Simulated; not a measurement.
LaPb3: 15 steps of 1.5 fs from 500 K

Theory: DFT, r2SCAN, all-electron LAPW, scalar-relativistic.

Command: `dft run input.yaml --threads 2 --pin off --max-ram 6144MiB --backend cpu --events-out ev --progress --plain --runs-dir out` The run took 11 min on 2 threads of AMD EPYC 7R43 64-Core Processor (Zen 3), on a shared host, peak memory 0.97 GiB.

```yaml
crystal:
  lattice:
    - [4.893, 0.0, 0.0]
    - [0.0, 4.893, 0.0]
    - [0.0, 0.0, 4.893]
  atoms:
    - { symbol: La, position: [0.0, 0.0, 0.0] }
    - { symbol: Pb, position: [0.0, 0.5, 0.5] }
    - { symbol: Pb, position: [0.5, 0.0, 0.5] }
    - { symbol: Pb, position: [0.5, 0.5, 0.0] }
kpoints:
  mp_grid: { grid: [4, 4, 4] }
scf:
  occupations: { method: fermi_dirac, width: 0.08 }
hamiltonian:
  xc: r2scan
  pseudopotentials: { kind: all_electron, lapw: { basis_error: 0.001 } }
output:
  forces: true
  stress: true
md:
  timestep: 1.5
  n_steps: 15
  ensemble: nve
  temperature: 500
  initial_velocities: maxwell_boltzmann
  seed: 782359
```

No spin–orbit coupling, which matters for the heavy atoms here.

The cell comes from COD entry 5910100, which wasn't checked; take it as a given geometry. It is an old determination, and later ones may differ.

Each frame lists Cartesian positions (Å) and forces (eV/Å). Free energies count from the first step, -1935541.9257 eV.

Step 0 (t = 0.0 fs): E = 0.0 meV, T = 500 K, conserved energy 0.0 meV

```
La    0.0000    0.0000    0.0000     0.000   0.000   0.000
Pb    0.0000    2.4465    2.4465     0.000   0.000   0.000
Pb    2.4465    0.0000    2.4465     0.000   0.000   0.000
Pb    2.4465    2.4465    0.0000     0.000   0.000   0.000
```

Step 1 (t = 1.5 fs): E = +0.1 meV, T = 500 K, conserved energy 0.0 meV

```
La   -0.0019   -0.0002   -0.0026     0.015   0.002   0.015
Pb   -0.0013    2.4439    2.4458     0.006   0.008  -0.004
Pb    2.4497   -0.0001    2.4489    -0.017   0.001  -0.014
Pb    2.4458    2.4494    0.0001    -0.004  -0.010   0.003
```

Step 2 (t = 3.0 fs): E = +0.4 meV, T = 499 K, conserved energy 0.0 meV

```
La   -0.0037   -0.0005   -0.0053     0.030   0.004   0.030
Pb   -0.0027    2.4414    2.4452     0.011   0.016  -0.008
Pb    2.4530   -0.0003    2.4512    -0.034   0.001  -0.029
Pb    2.4452    2.4522    0.0002    -0.007  -0.021   0.006
```

Step 3 (t = 4.5 fs): E = +0.9 meV, T = 498 K, conserved energy 0.0 meV

```
La   -0.0055   -0.0007   -0.0079     0.045   0.005   0.046
Pb   -0.0040    2.4388    2.4445     0.017   0.024  -0.012
Pb    2.4562   -0.0004    2.4536    -0.051   0.002  -0.043
Pb    2.4445    2.4551    0.0002    -0.011  -0.031   0.010
```

Step 4 (t = 6.0 fs): E = +1.7 meV, T = 496 K, conserved energy 0.0 meV

```
La   -0.0074   -0.0009   -0.0105     0.060   0.007   0.061
Pb   -0.0054    2.4362    2.4438     0.022   0.032  -0.016
Pb    2.4595   -0.0006    2.4559    -0.068   0.003  -0.057
Pb    2.4438    2.4580    0.0003    -0.014  -0.042   0.013
```

Step 5 (t = 7.5 fs): E = +2.6 meV, T = 493 K, conserved energy 0.0 meV

```
La   -0.0092   -0.0011   -0.0131     0.075   0.009   0.076
Pb   -0.0067    2.4337    2.4432     0.028   0.040  -0.020
Pb    2.4627   -0.0007    2.4582    -0.084   0.003  -0.072
Pb    2.4432    2.4608    0.0004    -0.018  -0.052   0.016
```

Step 6 (t = 9.0 fs): E = +3.7 meV, T = 490 K, conserved energy 0.0 meV

```
La   -0.0110   -0.0014   -0.0157     0.090   0.011   0.091
Pb   -0.0080    2.4311    2.4425     0.033   0.048  -0.024
Pb    2.4659   -0.0009    2.4606    -0.101   0.004  -0.086
Pb    2.4425    2.4637    0.0005    -0.021  -0.063   0.019
```

Step 7 (t = 10.5 fs): E = +5.1 meV, T = 487 K, conserved energy 0.0 meV

```
La   -0.0128   -0.0016   -0.0183     0.104   0.012   0.106
Pb   -0.0094    2.4286    2.4418     0.039   0.056  -0.028
Pb    2.4691   -0.0010    2.4629    -0.118   0.004  -0.100
Pb    2.4418    2.4665    0.0006    -0.025  -0.073   0.023
```

Step 8 (t = 12.0 fs):

```
La   -0.0146   -0.0018   -0.0209
Pb   -0.0107    2.4260    2.4411
Pb    2.4724   -0.0012    2.4652
Pb    2.4411    2.4694    0.0006
```

Step 9 (t = 13.5 fs): E = +8.4 meV, T = 478 K, conserved energy 0.0 meV

```
La   -0.0164   -0.0020   -0.0234     0.134   0.016   0.136
Pb   -0.0120    2.4235    2.4405     0.049   0.073  -0.036
Pb    2.4755   -0.0013    2.4675    -0.151   0.005  -0.129
Pb    2.4405    2.4722    0.0007    -0.032  -0.094   0.029
```

Step 10 (t = 15.0 fs): E = +10.3 meV, T = 474 K, conserved energy 0.0 meV

```
La   -0.0181   -0.0022   -0.0259     0.148   0.017   0.151
Pb   -0.0133    2.4209    2.4398     0.055   0.081  -0.040
Pb    2.4787   -0.0014    2.4698    -0.168   0.006  -0.143
Pb    2.4398    2.4750    0.0008    -0.035  -0.104   0.032
```

Step 11 (t = 16.5 fs): E = +12.4 meV, T = 468 K, conserved energy 0.0 meV

```
La   -0.0199   -0.0025   -0.0284     0.163   0.019   0.165
Pb   -0.0146    2.4184    2.4391     0.060   0.089  -0.044
Pb    2.4819   -0.0016    2.4721    -0.185   0.006  -0.157
Pb    2.4391    2.4778    0.0009    -0.038  -0.115   0.035
```

Step 12 (t = 18.0 fs): E = +14.7 meV, T = 462 K, conserved energy 0.0 meV

```
La   -0.0216   -0.0027   -0.0309     0.177   0.021   0.180
Pb   -0.0159    2.4159    2.4384     0.065   0.097  -0.047
Pb    2.4850   -0.0017    2.4743    -0.201   0.007  -0.171
Pb    2.4384    2.4806    0.0010    -0.041  -0.125   0.038
```

Step 13 (t = 19.5 fs): E = +17.1 meV, T = 456 K, conserved energy 0.0 meV

```
La   -0.0232   -0.0029   -0.0334     0.191   0.022   0.194
Pb   -0.0172    2.4134    2.4377     0.071   0.106  -0.051
Pb    2.4881   -0.0019    2.4766    -0.218   0.007  -0.185
Pb    2.4377    2.4834    0.0011    -0.044  -0.135   0.041
```

Step 14 (t = 21.0 fs): E = +19.7 meV, T = 449 K, conserved energy 0.0 meV

```
La   -0.0249   -0.0031   -0.0358     0.205   0.024   0.209
Pb   -0.0185    2.4109    2.4370     0.076   0.114  -0.054
Pb    2.4912   -0.0020    2.4788    -0.234   0.008  -0.199
Pb    2.4370    2.4862    0.0012    -0.047  -0.146   0.044
```

Step 15 (t = 22.5 fs): E = +22.7 meV, T = 442 K, conserved energy 0.0 meV

```
La   -0.0265   -0.0033   -0.0382     0.219   0.025   0.223
Pb   -0.0198    2.4084    2.4363     0.081   0.122  -0.058
Pb    2.4943   -0.0021    2.4810    -0.250   0.008  -0.213
Pb    2.4363    2.4889    0.0013    -0.050  -0.156   0.047
```

Question: Give the energy and forces of step 8.

Answer: E = +6.6 meV, T = 483 K, conserved energy 0.0 meV
```
La   -0.0146   -0.0018   -0.0209     0.119   0.014   0.121
Pb   -0.0107    2.4260    2.4411     0.044   0.065  -0.032
Pb    2.4724   -0.0012    2.4652    -0.135   0.005  -0.114
Pb    2.4411    2.4694    0.0006    -0.028  -0.083   0.026
```

Question: What is the mean temperature over the last 8 frames?

Answer: 464 K; so short a run of so small a cell isn't equilibrated.
